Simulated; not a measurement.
WO2:

```
W O
1.0
     4.86000    0.00000    0.00000
     0.00000    4.86000    0.00000
     0.00000    0.00000    2.77000
W O
2 4
Cartesian
  2.4300 2.4300 1.3850
  0.0000 0.0000 0.0000
  3.8880 0.9720 1.3850
  3.4020 3.4020 0.0000
  0.9720 3.8880 1.3850
  1.4580 1.4580 0.0000
```

- Program: an electronic-structure code
- Task: relaxation of cell and atoms
- Functional: revPBE
- Dispersion: D4
- Potentials or basis: built-in PAW
- Cutoff: 420 eV (not typed: the program's choice for these potentials)
- k mesh: 5 × 5 × 7
- Occupations: fermi-dirac, width 0.05 eV
- Spin: no spin polarisation

At the start: volume 10.90 Å³/atom.

Q: How do energy, volume and symmetry change on relaxing?

A: It ends after 9 steps and the volume is 11.05 Å³/atom (+1.3 %); space group P4_2/mnm (No. 136, to 0.05 Å).

Step by step:
| step | energy change (eV) | largest force (eV/Å) | volume (Å³) |
| --- | --- | --- | --- |
| 1 | 0.0000 | 3.6202 | 65.43 |
| 2 | -0.8988 | 1.0968 | 66.72 |
| 3 | -0.9630 | 0.2488 | 65.48 |
| 4 | -0.9841 | 0.0006 | 66.25 |
| 5 | -0.9848 | 0.0055 | 66.28 |
| 6 | -0.9849 | 0.0006 | 66.26 |
| 7 | -0.9916 | 0.0010 | 66.26 |
| 8 | -0.9916 | 0.0003 | 66.29 |
| 9 | -0.9916 | 0.0003 | 66.29 |

Final structure:
```
CELL_PARAMETERS angstrom
4.96704 0.00000 0.00000
0.00000 4.96704 0.00000
0.00000 0.00000 2.68693
ATOMIC_POSITIONS crystal
W 0.50000 0.50000 0.50000
W 0.00000 0.00000 0.00000
O 0.78071 0.21929 0.50000
O 0.71929 0.71929 0.00000
O 0.21929 0.78071 0.50000
O 0.28071 0.28071 0.00000
```

Caveat: the plane-wave basis is chosen anew once the cell has moved, so the energies of steps on either side of that aren't comparable; the pressure holds a Pulay correction of +0.7 GPa for the finite cutoff; pairwise dispersion overbinds metals, which lowers pressure and volume; the PAW data sets come from PBE, with cores solved anew for the run's functional, which leaves a small shift of forces and pressure.

The revPBE+D4 cell relaxation behind this (6 atoms in its input) took 15 s on 2 threads of Arm Neoverse V2, with a peak memory of 0.36 GiB. Command: `dft run input.yaml --threads 2 --pin off --max-ram 5632MiB --backend cpu --events-out ev --progress --plain --runs-dir out`. The host was shared with other jobs. The program was a development build.
